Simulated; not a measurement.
**FeN: strain energy, fitted**

FeN, F-43m, a = 4.223 Å. The structure is a COD entry; whether it is the stable form wasn't checked. The program: PBE, PAW, 420 eV, Γ-centred 14×14×10 mesh on 4 atoms, Gaussian smearing 0.10 eV; no spin polarisation. Series: equal strain along all axes, cell held, atoms fixed by symmetry; x is the strain in per cent. y is the free energy over the unstrained cell, V0 = 9.416 Å³/atom.

| x (%) | y (meV/atom) |
| --- | --- |
| -3.0 | ? |
| -2.0 | 30.69 |
| -1.0 | 7.41 |
| 0.0 | 0.00 |
| 1.0 | 6.97 |
| 2.0 | 26.89 |
| 3.0 | 58.53 |

Task: Fit y = c2 x² + c3 x³ to the other rows, turn c2 into a modulus, and predict the missing energy.

Result: Least squares on the rows shown. y = 7.2018 x² − 0.23350 x³. In eV per unit strain² c2 is 72.02; the stiffness is B for this strain (E = 9/2 B V0 ε², shape held): 2 × 72.02 × 160.2 / (9 × 9.416) = 272 GPa. At x = -3.0 the fit asked for gives 71.12 meV/atom. The run gave 71.48 meV/atom, so the fit is 0.36 meV/atom too low, 0.5 % of the span of the series, against an rms of 0.03 meV/atom on the fitted rows. The row lies outside the fitted range. With a term in x⁴ added, a fit to the same known rows predicts 71.34 meV/atom, so most of the miss is curvature that the known rows already hold.

Spin polarisation was left out, and a magnetic state may lie lower.

Cost: 7 of the runs behind this (PBE single point; inputs of 4 atoms) took 18 to 27 s of wall time each (median 23 s), on one thread (processor not recorded). The program was a development build.
